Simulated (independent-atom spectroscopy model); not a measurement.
# LuBO₃: microprobe k-ratios

Material: LuBO₃, density 6.867 g/cm³ (from a cell in the Crystallography Open Database). k-ratios are calculated against notional pure-element standards by Monte Carlo with 8000 tracks; absorption is included, secondary fluorescence is not, and H to Be give no line. Absorption of lines under 1 keV comes from tables that are poor there, so their k-ratios are uncertain by tens of per cent; lines near an edge of the matrix are ill-defined too.

Input settings:

```yaml
task: "epma"
elements: ["Lu", "B", "O"]
counts: [1, 1, 3]
density: 6.867   # g/cm^3
beam_energy: 25.0   # keV
take_off_angle: 52.5   # deg
```

Beam 25 keV at normal incidence, take-off angle 52.5°.

```
 line  mass share (%)  k-ratio  k / mass fraction  escaping fraction  mean depth (nm)
Lu Lα            74.8    0.677               0.90               0.95              480
 B Kα             4.6   0.0204               0.44               0.04              660
 O Kα            20.5   0.0748               0.36               0.14              640
```

Run: 3.1 s of CPU time on 1 thread of Intel(R) Xeon(R) Processor @ 2.60GHz (shared host), peak memory 0.87 GiB. The time includes the standards where they had not yet been cached.
